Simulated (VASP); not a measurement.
A run of VASP 6.6.1:

File INCAR:

```
SYSTEM = AlPt
  ALGO = Normal
  EDIFF = 1E-6
  EDIFFG = -0.01
  ENCUT = 600
  GGA = PE
  IBRION = 2
  ISIF = 3
  ISMEAR = -1
  LASPH = .TRUE.
  LCHARG = .FALSE.
  LREAL = .FALSE.
  LWAVE = .FALSE.
  NELM = 60
  NSW = 40
  PREC = Accurate
  PSTRESS = 0
  SIGMA = 0.05
```

Contents of KPOINTS:

```
k-points
0
G
  5 5 5
  0 0 0
```

POSCAR

```
AlPt
1.0
    4.8789320700      0.0000000000      0.0000000000
    0.0000000000      4.8789320700      0.0000000000
    0.0000000000      0.0000000000      4.8789320700
Pt Al
4 4
Direct
    0.8449369400      0.6550630600      0.3449369400
    0.6550630600      0.3449369400      0.8449369400
    0.3449369400      0.8449369400      0.6550630600
    0.1550630600      0.1550630600      0.1550630600
    0.1559679000      0.3440321000      0.6559679000
    0.3440321000      0.6559679000      0.1559679000
    0.6559679000      0.1559679000      0.3440321000
    0.8440321000      0.8440321000      0.8440321000
```

Potentials or basis: VASP PAW PBE potentials, release 64 (Pt, Al).

The run is started by

```bash
$ cat potpaw_PBE.64/Pt/POTCAR potpaw_PBE.64/Al/POTCAR > POTCAR
$ mpirun -np 1 vasp_std > vasp.out
```

Hardware: 1 thread of AMD EPYC 7571, on a shared host.

Task: Estimate the wall time of this run.

Result: It took 3.5 min on 1 thread of AMD EPYC 7571, with other jobs on the host, peak memory 0.23 GiB. Counts: scf iterations 30, k points 11, ion steps 3.
